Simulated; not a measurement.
# AlClO: relaxation and properties

Aim: for AlClO, relax cell and atoms, see whether it has a gap, which orbitals make up the states near it and how charge is shared and get the carriers' masses.

Method: DFT r2SCAN, scalar-relativistic, plane waves, PAW.

## (1) The starting structure

It takes space group Pmmn (No. 59, orthorhombic). The conventional cell has a = 3.610 Å, b = 3.620 Å, c = 7.670 Å, α = 90.00°, β = 90.00°, γ = 90.00°. Al (site symmetry mm2) has 4 O at 1.81 to 2.06 Å and 2 Cl at 2.52 Å as nearest neighbours. Cl (site symmetry mm2) has 2 Al at 2.52 Å as nearest neighbours. O (site symmetry mm2) is surrounded by 4 Al at 1.81 to 2.06 Å.

Coordinates:

```
Al Cl O
1.0
     3.61000    0.00000    0.00000
     0.00000    3.62000    0.00000
     0.00000    0.00000    7.67000
Al Cl O
2 2 2
Direct
  0.00000 0.50000 0.07000
  0.50000 0.00000 0.93000
  0.50000 0.50000 0.30000
  0.00000 0.00000 0.70000
  0.50000 0.50000 0.94000
  0.00000 0.00000 0.06000
```

Source of the structure: the Crystallography Open Database.

## (2) Probe: one point at the start

Contents of input.yaml:

```yaml
crystal:
  lattice:
    - [3.61, 0.0, 0.0]
    - [0.0, 3.62, 0.0]
    - [0.0, 0.0, 7.67]
  atoms:
    - { symbol: Al, position: [0.0, 0.5, 0.07] }
    - { symbol: Al, position: [0.5, 0.0, 0.93] }
    - { symbol: Cl, position: [0.5, 0.5, 0.3] }
    - { symbol: Cl, position: [0.0, 0.0, 0.7] }
    - { symbol: O, position: [0.5, 0.5, 0.94] }
    - { symbol: O, position: [0.0, 0.0, 0.06] }
basis:
  ecutwfc: 500
kpoints:
  mp_grid: { grid: [6, 6, 4] }
hamiltonian:
  xc: r2scan
scf:
  occupations: { method: gaussian, width: 0.1 }
output:
  forces: true
  stress: true
  eigenvalues: true
```

Command:

```bash
dft run input.yaml --threads 1 --pin off --max-ram 2560MiB --backend cpu --events-out ev --progress --plain --runs-dir out
```

Standard output, shortened:

```text
[...]
SCF converged after 8 iterations
Free energy (F): -4393.685757 eV
[...]
E sigma→0 (E₀):  -4393.685757 eV
Fermi energy:    4.958974 eV
[...]
--- Forces (eV/Å), atoms counted from 1 ---
  atom   1  Al     0.00000000     0.00000000     2.88863568
  atom   2  Al     0.00000000    -0.00000000    -2.88863568
  atom   3  Cl     0.00000000    -0.00000000    -0.55564360
  atom   4  Cl     0.00000000     0.00000000     0.55564360
  atom   5  O      0.00000000     0.00000000     0.78083622
  atom   6  O      0.00000000    -0.00000000    -0.78083622
[...]
--- Stress (GPa, compression-positive) ---
      -17.415765       0.000000      -0.000000
        0.000000       1.588516       0.000000
       -0.000000       0.000000      -0.497716
  P = ⅓ Tr σ = -5.4417 GPa (-54.417 kbar)
--- Band table (eV; the first three rows and the last of 48) ---
  k-point 0: bands = ["-18.5778", "-16.7591", "-11.0944", "-11.0062", "-4.6418", "-3.7758", "-2.2518", "-1.8518", "-1.2800", "-0.5019", "0.6701", "1.8621", "1.9567", "2.5340", "2.6655", "2.6691", "7.0644", "7.6208", "10.4929", "10.7223", "12.8511"]
[...]
```

Run time: 18 s. Hardware: 1 thread of Arm Neoverse V1, shared host; peak memory 0.57 GiB.

Read-out: pressure -5.4 GPa, largest force 2.89 eV/Å, gap on this mesh 4.21 eV. Stress or forces are large, so a loose relaxation on a coarse mesh comes first.

## (3) Rough relaxation on the coarse mesh

Changes to input.yaml since step 2:

```diff
@@ -24 +24,6 @@
   eigenvalues: true
+relax:
+  adjacent_minimum: "off"
+  f_tol: 0.05
+  max_steps: 80
+  cell: { stress_tol: 0.5 }
```

Command:

```bash
dft run input.yaml --threads 1 --pin off --max-ram 2560MiB --backend cpu --events-out ev --progress --plain --runs-dir out
```

Standard output:

```text
Warning: RAYON_NUM_THREADS=1 ignored (pool sized by the plan → 1); use --threads N
Engine: dft, aarch64-unknown-linux-gnu
Pseudopotentials: kind: paw
Pseudopotential: Al, paw, valence charge 3, recommended cutoff 500 eV (meta_gga), Al.paw
Pseudopotential: Cl, paw, valence charge 7, recommended cutoff 500 eV (meta_gga), Cl.paw
Pseudopotential: O, paw, valence charge 6, recommended cutoff 500 eV (meta_gga), O.paw
Functional definition: r2SCAN
  parameter k0 = 0.174
  parameter k1 = 0.065
  parameter a1 = 4.9479
  exchange = r2scan_x(k0 = k0, k1 = k1, a1 = a1)
  correlation = r2scan_c
Crystal: 6 atoms, lattice volume = 100.233 Å³
Basis set: ecut = 500 eV, 2571 PW (Γ), exchange–correlation on 108×108×240 points (64 copies of the dense FFT grid, shifted against one another)
Bands: 22, of which v1, the nominal top of the filled ones, is band 16 counted from 1 (15 counted from 0)
Symmetry: 8 space group operations
Space group: Pmmn (ITA 59), of the structure as read, at distance tolerance 4.6e-5 Å
k-points: 48 of 144
Non-local potential: Al, projectors of the file, l = 0: 2, l = 1: 2, l = 2: 1
Non-local potential: Cl, projectors of the file, l = 0: 2, l = 1: 2, l = 2: 2
Non-local potential: O, projectors of the file, l = 0: 2, l = 1: 2, l = 2: 1
PAW form: soft (Blöchl's): semilocal exchange-correlation on the pseudo side does not see the compensation charge
PAW frozen core: Al, regenerated for the run's functional (the file was generated under x = pbe(κ = 0.804, μ = 0.2195149727645171), c = pbe(β = 0.06672455060314922))
PAW frozen core: Cl, regenerated for the run's functional (the file was generated under x = pbe(κ = 0.804, μ = 0.2195149727645171), c = pbe(β = 0.06672455060314922))
PAW frozen core: O, regenerated for the run's functional (the file was generated under x = pbe(κ = 0.804, μ = 0.2195149727645171), c = pbe(β = 0.06672455060314922))
PAW one-centre angular grid: Al, 302 points (default); XC on 160 Gauss nodes
PAW one-centre angular grid: Cl, 302 points (default); XC on 160 Gauss nodes
PAW one-centre angular grid: O, 302 points (default); XC on 160 Gauss nodes
Initial density: superposition of atomic densities (neutral atoms: chi_scale 0, normalization atom), corrected by the library's trained network
Initial wavefunctions: pseudopotential atomic-orbital guess
Functional: x = r2scan, c = r2scan; τ floored in thin density (d = 2e-4 eV/Å³)
SCF iter   1: F=—  HF=-4393.489407 eV  |F-HF|=—  |Δ(HF+E_count)|=         —  Δρ=5.88e-3  dr2=3.94e-2  dr2_τ=2.09e-1  ethr=1.77e-3  ⟨swp⟩=7.4  Hψ=6326  notcnv=0
preconditioner: auto → none  [insulator: Δε(μ)=4.171 eV  Ē_g=14.889 eV  σ=0.100 eV  W_gap=1.00  n_scr=16 (ndim 8)  ℏωp=21.0 eV  f_vac=0.103  D(μ)=0.00/eV (n_scr^D=0)  ε∞_Penn≈3.0]
SCF iter   2: F=—  HF=-4393.686278 eV  |F-HF|=—  |Δ(HF+E_count)|=   1.97e-1  Δρ=3.50e-3  dr2=7.38e-3  dr2_τ=6.89e-4  ethr=1.23e-4  ⟨swp⟩=2.0  Hψ=2405  notcnv=0  defer=91
SCF iter   3: F=—  HF=-4393.686109 eV  |F-HF|=—  |Δ(HF+E_count)|=   1.70e-4  Δρ=1.49e-3  dr2=2.19e-3  dr2_τ=1.57e-4  ethr=2.31e-5  ⟨swp⟩=2.4  Hψ=1471  notcnv=0  defer=91
SCF iter   4: F=—  HF=-4393.685879 eV  |F-HF|=—  |Δ(HF+E_count)|=   2.29e-4  Δρ=5.43e-4  dr2=5.63e-4  dr2_τ=6.03e-5  ethr=6.85e-6  ⟨swp⟩=2.5  Hψ=1640  notcnv=0  defer=91
SCF iter   5: F=—  HF=-4393.685752 eV  |F-HF|=—  |Δ(HF+E_count)|=   1.28e-4  Δρ=1.45e-4  dr2=1.17e-5  dr2_τ=1.36e-6  ethr=1.76e-6  ⟨swp⟩=2.2  Hψ=1549  notcnv=0  defer=91
SCF iter   6: F=—  HF=-4393.685757 eV  |F-HF|=—  |Δ(HF+E_count)|=   4.96e-6  Δρ=5.73e-5  dr2=2.83e-6  dr2_τ=2.21e-7  ethr=3.67e-8  ⟨swp⟩=2.1  Hψ=1743  notcnv=0  defer=91
SCF iter   7: F=—  HF=-4393.685757 eV  |F-HF|=—  |Δ(HF+E_count)|=   1.85e-7  Δρ=2.19e-5  dr2=3.77e-7  dr2_τ=1.44e-8  ethr=8.84e-9  ⟨swp⟩=2.7  Hψ=1721  notcnv=0  defer=91
SCF iter   8: F=-4393.685757 eV  HF=-4393.685757 eV  |F-HF|=3.88e-9  |Δ(HF+E_count)|=   1.08e-7  Δρ=2.83e-6  dr2=3.83e-9  dr2_τ=3.84e-10  ethr=3.13e-10  ⟨swp⟩=11.3  Hψ=5670  notcnv=0
SCF 1 converged in 8 iterations: F = -4393.685757 eV  dr2 = 3.83e-9
relax step   1: F+E_penalty+E_count = -4393.68575699 eV  Δ(F+E_penalty+E_count) = +0.000e0 eV  max|allowed force component| = 2.889e0 eV/Å  Δτ_max = 0.0000 Å  P = -5.442 GPa  Ω = 100.233 Å³  (8 SCF iters, dr2 threshold 1.00e-7 eV, accepted)
Crystal: 6 atoms, lattice volume = 96.278 Å³
Basis set: ecut = 500 eV, 2433 PW (Γ), exchange–correlation on 108×108×240 points (64 copies of the dense FFT grid, shifted against one another)
Initial density: handed on by an earlier stage of this run
Initial wavefunctions: those handed on with the density
iter 1 solved again at ethr=3.36e-4 eV; its pass at ethr=3.10e-3 eV (dr2=1.07e-1 eV) is discarded
SCF iter   1: F=—  HF=-4394.762658 eV  |F-HF|=—  |Δ(HF+E_count)|=         —  Δρ=6.66e-3  dr2=1.09e-1  dr2_τ=7.63e-2  ethr=3.36e-4  ⟨swp⟩=1.3  Hψ=6984  notcnv=0
preconditioner: auto → none  [insulator: Δε(μ)=4.883 eV  Ē_g=15.335 eV  σ=0.100 eV  W_gap=1.00  n_scr=16 (ndim 8)  ℏωp=21.4 eV  f_vac=0.075  D(μ)=0.00/eV (n_scr^D=0)  ε∞_Penn≈2.9]
SCF iter   2: F=—  HF=-4394.730107 eV  |F-HF|=—  |Δ(HF+E_count)|=   3.26e-2  Δρ=6.10e-3  dr2=5.25e-2  dr2_τ=3.60e-3  ethr=3.36e-4  ⟨swp⟩=3.8  Hψ=2566  notcnv=0  defer=2
SCF iter   3: F=—  HF=-4394.719471 eV  |F-HF|=—  |Δ(HF+E_count)|=   1.06e-2  Δρ=2.48e-3  dr2=3.54e-3  dr2_τ=1.76e-4  ethr=1.64e-4  ⟨swp⟩=2.2  Hψ=1734  notcnv=0  defer=46
SCF iter   4: F=—  HF=-4394.721212 eV  |F-HF|=—  |Δ(HF+E_count)|=   1.74e-3  Δρ=4.50e-4  dr2=1.07e-4  dr2_τ=1.34e-5  ethr=1.11e-5  ⟨swp⟩=2.3  Hψ=1782  notcnv=0  defer=46
SCF iter   5: F=—  HF=-4394.721253 eV  |F-HF|=—  |Δ(HF+E_count)|=   4.15e-5  Δρ=1.46e-4  dr2=1.14e-5  dr2_τ=1.53e-6  ethr=3.35e-7  ⟨swp⟩=2.0  Hψ=1626  notcnv=0  defer=46
SCF iter   6: F=—  HF=-4394.721256 eV  |F-HF|=—  |Δ(HF+E_count)|=   3.37e-6  Δρ=6.29e-5  dr2=2.82e-6  dr2_τ=3.66e-7  ethr=3.55e-8  ⟨swp⟩=2.0  Hψ=1699  notcnv=0  defer=46
SCF iter   7: F=-4394.721256 eV  HF=-4394.721256 eV  |F-HF|=1.97e-8  |Δ(HF+E_count)|=   3.32e-7  Δρ=1.08e-5  dr2=7.72e-8  dr2_τ=1.62e-8  ethr=1.87e-9  ⟨swp⟩=9.0  Hψ=5982  notcnv=0
SCF 2 converged in 7 iterations: F = -4394.721256 eV  dr2 = 7.72e-8
relax step   2: F+E_penalty+E_count = -4394.72125608 eV  Δ(F+E_penalty+E_count) = -1.035e0 eV  max|allowed force component| = 2.289e0 eV/Å  Δτ_max = 0.1130 Å  P = -4.184 GPa  Ω = 96.278 Å³  energy of the carried Pulay correction = +7.436e-4 eV  (7 SCF iters, dr2 threshold 6.00e-7 eV, accepted)
Crystal: 6 atoms, lattice volume = 92.030 Å³
Basis set: ecut = 500 eV, 2339 PW (Γ), exchange–correlation on 108×108×240 points (64 copies of the dense FFT grid, shifted against one another)
iter 1 solved again at ethr=1.25e-3 eV; its pass at ethr=3.10e-3 eV (dr2=3.99e-1 eV) is discarded
SCF iter   1: F=—  HF=-4395.478917 eV  |F-HF|=—  |Δ(HF+E_count)|=         —  Δρ=1.13e-2  dr2=4.00e-1  dr2_τ=3.72e-1  ethr=1.25e-3  ⟨swp⟩=1.0  Hψ=7067  notcnv=0
preconditioner: auto → none  [insulator: Δε(μ)=6.395 eV  Ē_g=15.810 eV  σ=0.100 eV  W_gap=1.00  n_scr=16 (ndim 8)  ℏωp=21.9 eV  f_vac=0.071  D(μ)=0.00/eV (n_scr^D=0)  ε∞_Penn≈2.9]
SCF iter   2: F=—  HF=-4395.442350 eV  |F-HF|=—  |Δ(HF+E_count)|=   3.66e-2  Δρ=1.09e-2  dr2=1.53e-1  dr2_τ=1.22e-2  ethr=1.25e-3  ⟨swp⟩=3.9  Hψ=2333  notcnv=0
SCF iter   3: F=—  HF=-4395.407229 eV  |F-HF|=—  |Δ(HF+E_count)|=   3.51e-2  Δρ=3.86e-3  dr2=8.16e-3  dr2_τ=5.12e-4  ethr=4.79e-4  ⟨swp⟩=2.9  Hψ=1989  notcnv=0  defer=91
SCF iter   4: F=—  HF=-4395.410133 eV  |F-HF|=—  |Δ(HF+E_count)|=   2.90e-3  Δρ=7.37e-4  dr2=2.38e-4  dr2_τ=2.75e-5  ethr=2.55e-5  ⟨swp⟩=2.0  Hψ=1624  notcnv=0  defer=91
SCF iter   5: F=—  HF=-4395.410301 eV  |F-HF|=—  |Δ(HF+E_count)|=   1.68e-4  Δρ=1.46e-4  dr2=1.84e-5  dr2_τ=1.66e-6  ethr=7.42e-7  ⟨swp⟩=2.1  Hψ=1694  notcnv=0  defer=91
SCF iter   6: F=—  HF=-4395.410304 eV  |F-HF|=—  |Δ(HF+E_count)|=   2.50e-6  Δρ=5.91e-5  dr2=2.33e-6  dr2_τ=3.32e-7  ethr=5.76e-8  ⟨swp⟩=2.0  Hψ=1530  notcnv=0  defer=91
SCF iter   7: F=-4395.410303 eV  HF=-4395.410303 eV  |F-HF|=4.99e-8  |Δ(HF+E_count)|=   3.81e-7  Δρ=1.30e-5  dr2=8.85e-8  dr2_τ=2.10e-8  ethr=1.87e-9  ⟨swp⟩=11.5  Hψ=5903  notcnv=0
SCF 3 converged in 7 iterations: F = -4395.410303 eV  dr2 = 8.85e-8
relax step   3: F+E_penalty+E_count = -4395.41030307 eV  Δ(F+E_penalty+E_count) = -6.890e-1 eV  max|allowed force component| = 1.211e0 eV/Å  Δτ_max = 0.1612 Å  P = +0.428 GPa  Ω = 92.030 Å³  energy of the carried Pulay correction = +1.576e-3 eV  (7 SCF iters, dr2 threshold 6.00e-7 eV, accepted)
[... 12 lines left out ...]
relax step   4: F+E_penalty+E_count = -4395.44044363 eV  Δ(F+E_penalty+E_count) = -3.014e-2 eV  max|allowed force component| = 9.189e-1 eV/Å  Δτ_max = 0.1934 Å  P = -1.586 GPa  Ω = 88.463 Å³  energy of the carried Pulay correction = +2.305e-3 eV  (7 SCF iters, dr2 threshold 6.00e-7 eV, accepted)
[... 12 lines left out ...]
relax step   5: F+E_penalty+E_count = -4395.59954284 eV  Δ(F+E_penalty+E_count) = -1.591e-1 eV  max|allowed force component| = 2.449e-1 eV/Å  Δτ_max = 0.1140 Å  P = +0.561 GPa  Ω = 90.197 Å³  energy of the carried Pulay correction = +1.947e-3 eV  (7 SCF iters, dr2 threshold 6.00e-7 eV, accepted)
[... 11 lines left out ...]
relax step   6: F+E_penalty+E_count = -4395.60775962 eV  Δ(F+E_penalty+E_count) = -8.217e-3 eV  max|allowed force component| = 1.587e-1 eV/Å  Δτ_max = 0.0254 Å  P = -0.096 GPa  Ω = 91.565 Å³  energy of the carried Pulay correction = +1.670e-3 eV  (6 SCF iters, dr2 threshold 6.00e-7 eV, accepted)
[... 10 lines left out ...]
relax step   7: F+E_penalty+E_count = -4395.60958537 eV  Δ(F+E_penalty+E_count) = -1.826e-3 eV  max|allowed force component| = 9.525e-3 eV/Å  Δτ_max = 0.0091 Å  P = -0.038 GPa  Ω = 91.864 Å³  energy of the carried Pulay correction = +1.610e-3 eV  (5 SCF iters, dr2 threshold 6.00e-7 eV, accepted)
Basis set: ecut = 500 eV, 2347 PW (Γ), exchange–correlation on 96×108×240 points (64 copies of the dense FFT grid, shifted against one another)
Initial wavefunctions: pseudopotential atomic-orbital guess (no wavefunctions were taken with the density)
iter 1 solved again at ethr=1.02e-6 eV; its pass at ethr=3.10e-3 eV (dr2=3.25e-4 eV) is discarded
SCF iter   1: F=—  HF=-4395.607332 eV  |F-HF|=—  |Δ(HF+E_count)|=         —  Δρ=3.17e-4  dr2=7.61e-6  dr2_τ=4.43e-5  ethr=1.02e-6  ⟨swp⟩=3.4  Hψ=8881  notcnv=0
preconditioner: auto → none  [insulator: Δε(μ)=6.637 eV  Ē_g=15.717 eV  σ=0.100 eV  W_gap=1.00  n_scr=16 (ndim 8)  ℏωp=21.9 eV  f_vac=0.072  D(μ)=0.00/eV (n_scr^D=0)  ε∞_Penn≈2.9]
SCF iter   2: F=—  HF=-4395.607538 eV  |F-HF|=—  |Δ(HF+E_count)|=   2.06e-4  Δρ=1.58e-4  dr2=1.90e-6  dr2_τ=6.22e-6  ethr=2.38e-8  ⟨swp⟩=2.2  Hψ=1792  notcnv=0
SCF iter   3: F=—  HF=-4395.607568 eV  |F-HF|=—  |Δ(HF+E_count)|=   2.95e-5  Δρ=3.10e-5  dr2=1.57e-6  dr2_τ=1.44e-7  ethr=5.94e-9  ⟨swp⟩=2.0  Hψ=1824  notcnv=0
SCF iter   4: F=-4395.607567 eV  HF=-4395.607567 eV  |F-HF|=2.13e-8  |Δ(HF+E_count)|=   1.77e-7  Δρ=5.11e-6  dr2=4.23e-9  dr2_τ=5.37e-9  ethr=1.87e-11  ⟨swp⟩=6.1  Hψ=5693  notcnv=0
SCF 8 converged in 4 iterations: F = -4395.607567 eV  dr2 = 4.23e-9
relax step   8: F+E_penalty+E_count = -4395.60756737 eV  Δ(F+E_penalty+E_count) = +2.018e-3 eV  max|allowed force component| = 9.577e-3 eV/Å  Δτ_max = 0.0000 Å  P = -0.032 GPa  Ω = 91.864 Å³  stress off target by 9.30e-2 GPa  SCF on the basis re-selected at this cell (its energy is not comparable with the rows above)  (4 SCF iters)
basis re-selected at this cell: Δ(F+E_penalty+E_count) = +2.018e-3 eV, ΔP = +0.006 GPa vs the last step (what re-selecting the basis moved, of the pressure what is left beyond the Pulay correction that the steps carried, after the strain that the cell walked since its last selection, with what the two solves' SCF thresholds leave and, on support functions, any second-order correction that the steps lacked; it is no measure of the basis error at this ecutwfc). The dense FFT grid was sized anew with the basis: this SCF ran on 24×27×60 points, the steps before it on 27×27×60, so part of this shift can come from that change (see relax.cell in the input reference). This SCF's stress stands 9.30e-2 GPa from its target on what of the cell is left free (relax.cell.stress_tol is 5.00e-1 GPa) and its largest allowed force component is 9.58e-3 eV/Å (relax.f_tol is 5.00e-2 eV/Å): within both
SCF converged after 4 iterations
Free energy (F): -4395.607567 eV
Harris-Foulkes:  -4395.607567 eV  (|F-HF|=2.13e-8)
Internal energy: -4395.607567 eV  (E = F + TS)
E sigma→0 (E₀):  -4395.607567 eV
Fermi energy:    6.408814 eV
--- Per-component energies (eV) ---
  E_band       = -94.469557
  E_kinetic    = 737.023304
  E_local      = -1862.071898  (includes V_loc(G=0)·N_el)
  E_nonlocal   = 167.996694
  E_hartree    = 727.679870
  E_xc         = -434.064021
  E_vxc        = -551.246315  (∫ρ·V_xc dr)
  E_paw        = -2600.073890  (= ΣΔE_a)
  E_vpaw       = -72.413122  (= ΣTr[D̂ρ^β])
  E_aug_tail   = 0.002149  (compensation charges beyond the density's cutoff)
  E_vtau       = 30.881100  (kinetic-family band-sum trace: ∫τ·v_τ [+ j·A + Jᵃ·Aᵃ] dr)
  E_ewald      = -1131.642864
  E_core_change = -0.456912  (= ΣΔE_core)
  E_smearing   = -0.000000  (= −TS)
  E_closure    = 0.000000  (closes the sum)
  Σ components = -4395.607567   (vs F -4395.607567, Δ=0.00e0)
--- Forces (eV/Å), atoms counted from 1 ---
  atom   1  Al    -0.00000000    -0.00000000     0.00668827
  atom   2  Al     0.00000000     0.00000000    -0.00668827
  atom   3  Cl     0.00000000     0.00000000    -0.00957700
  atom   4  Cl     0.00000000    -0.00000000     0.00957700
  atom   5  O     -0.00000000     0.00000000     0.00211370
  atom   6  O      0.00000000    -0.00000000    -0.00211370
  max |Σ_I F_I| component: 0.00e0 eV/Å
--- Stress (GPa, compression-positive) ---
       -0.092981       0.000000       0.000000
        0.000000       0.005274      -0.000000
        0.000000      -0.000000      -0.007051
  P = ⅓ Tr σ = -0.0316 GPa (-0.316 kbar)
--- Band table (eV; the first three rows and the last of 48) ---
  k-point 0: bands = ["-17.0066", "-14.3975", "-11.3569", "-11.3161", "-2.9311", "-1.8215", "-0.9789", "-0.0667", "0.6899", "1.0385", "2.1550", "2.5524", "2.5943", "2.7600", "2.7665", "2.8246", "9.7255", "10.9388", "11.7674", "12.6970", "13.6046", "13.9865"]
  k-point 1: bands = ["-17.0065", "-14.3976", "-11.4396", "-11.2296", "-2.9308", "-1.9516", "-0.9786", "0.1901", "0.7669", "1.0321", "2.1487", "2.3179", "2.5772", "2.7502", "2.7550", "2.8369", "10.0434", "10.9411", "11.8031", "12.5857", "13.1359", "14.1739"]
  k-point 2: bands = ["-17.0063", "-14.3977", "-11.4799", "-11.1855", "-2.9305", "-2.0600", "-0.9783", "0.3807", "1.0028", "1.0257", "1.9301", "2.1424", "2.6081", "2.7277", "2.7513", "2.8478", "10.5309", "10.8592", "11.6873", "12.4735", "13.0835", "13.5881"]
  k-point 47: bands = ["-15.3842", "-15.3842", "-10.4379", "-10.4379", "-3.9270", "-3.9270", "-0.7246", "-0.7246", "-0.4105", "-0.4105", "1.4455", "1.4455", "2.0144", "2.0144", "2.2425", "2.2425", "11.0056", "11.0056", "11.6289", "11.6289", "14.2472", "14.2472"]
--- Relaxed structure (7 steps of the walk, 7 accepted, 1 SCFs on fresh bases) ---
  F+E_penalty+E_count = -4395.60756737 eV   max|allowed force component| = 9.577e-3 eV/Å   (the final SCF, on the basis selected at the relaxed cell)
  cell:  # Å, volume = 91.8641 Å³
    - [3.1499272935973486, -2.0860698958460317e-33, -3.255391586342687e-33]
    - [-2.0918484828151347e-33, 3.6195719226015988, 1.0122593848475642e-17]
    - [-6.916579907825043e-33, 2.144759525353816e-17, 8.057272531736851]
  atoms:
    - { symbol: Al, position: [1.2781737280963347e-35, 0.5, 0.10196761305833422] }
    - { symbol: Al, position: [0.5, -3.759908163780006e-18, 0.8980323869416661] }
    - { symbol: Cl, position: [0.5, 0.5, 0.3098440573125919] }
    - { symbol: Cl, position: [-1.055882644949104e-35, -1.157820303530066e-18, 0.6901559426874085] }
    - { symbol: O, position: [0.5, 0.5, 0.9523243552614442] }
    - { symbol: O, position: [-3.890093955075767e-36, -1.4495434449944834e-18, 0.04767564473855599] }
```

Run time: 2.4 min. Hardware: 1 thread of Arm Neoverse V1, shared host; peak memory 0.59 GiB.

Step by step:

| step | energy from step 1 (eV/cell) | largest force component (eV/Å) | pressure (GPa) | volume (Å³) |
| --- | --- | --- | --- | --- |
| 1 | 0.0000 | 2.8886 | -5.44 | 100.23 |
| 2 | -1.0355 | 2.2895 | -4.18 | 96.28 |
| 3 | -1.7245 | 1.2106 | 0.43 | 92.03 |
| 4 | -1.7547 | 0.9189 | -1.59 | 88.46 |
| 5 | -1.9138 | 0.2449 | 0.56 | 90.20 |
| 6 | -1.9220 | 0.1587 | -0.10 | 91.56 |
| 7 | -1.9238 | 0.0095 | -0.04 | 91.86 |
| 8 | -1.9218 | 0.0096 | -0.03 | 91.86 |

Step 1 is the start. Step 8 repeats the geometry before it on a plane-wave basis chosen anew for that cell, so its energy need not be comparable with the rows above.

|  | before | after | change |
| --- | --- | --- | --- |
| a (Å) | 3.610 | 3.150 | -12.7 % |
| b (Å) | 3.620 | 3.620 | 0.0 % |
| c (Å) | 7.670 | 8.057 | +5.0 % |
| volume (Å³/atom) | 16.71 | 15.31 | -8.3 % |
| shortest distance (Å) | 1.812 | 1.862 | +2.8 % |
| space group (0.01 Å) | Pmmn | Pmmn | same |

The run keeps the 8 symmetry operations of the start, so it could not have lowered the symmetry.

[end of part 1 of 3]
